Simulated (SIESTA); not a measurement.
The system is HgS.

```
CELL_PARAMETERS angstrom
4.14500 0.00000 0.00000
-2.07250 3.58968 0.00000
0.00000 0.00000 9.49600
ATOMIC_POSITIONS crystal
Hg 0.28020 0.28020 0.00000
Hg 0.00000 0.71980 0.33333
Hg 0.71980 0.00000 0.66667
S 0.51110 0.51110 0.50000
S 0.00000 0.48890 0.83333
S 0.48890 0.00000 0.16667
```

Measurements of this composition are mostly on another form, of space group No. 152.

Base run:

```yaml
Program: SIESTA 5.4.2
Functional: LDA
Potentials_or_basis: PseudoDojo 0.4 standard (LDA files)
Basis: DZP (energy shift 0.003 Ry; two zetas on semicore shells)
Grid_cutoff: 800 Ry
Energy_shift: 0.003 Ry
k_mesh: 8 × 8 × 3
Occupations: fermi-dirac, width 0.05 eV
Spin: no spin polarisation
```

Its results: band gap on the k mesh 1.33 eV, indirect (least direct gap 1.34 eV); pressure -1.8 GPa; largest force 0.662 eV/Å.

Task: The run is repeated on the same cell with these changes: functional from LDA to PBE; potentials or basis from PseudoDojo 0.4 standard (LDA files) to PseudoDojo 0.4 standard (PBE files). What comes out?

Result: Band gap on the k mesh 1.44 eV, indirect (least direct gap 1.46 eV); pressure 4.2 GPa; largest force 0.946 eV/Å.

Caveats: short orbitals over semicore shells can move pressures by several GPa; the valence orbitals were made in a potential fitted to the semicore shell under them, which widens gaps by tenths of an eV or more; spin-orbit coupling is left out, which moves the levels of the heavy elements; the basis of atomic orbitals isn't converged, which shifts pressures, moduli and gaps.

Wall time of the runs with 6 atoms in the input: PBE band structure, 45 s on one thread of Intel Xeon 6975P-C (Granite Rapids); LDA band structure, 2 min on one thread of Intel Xeon at 2.5 GHz (Skylake/Cascade Lake). Launch command: `siesta HgS.fdf > HgS.out 2>&1`. Each time covers all that its run computed. The hosts were shared with other jobs.
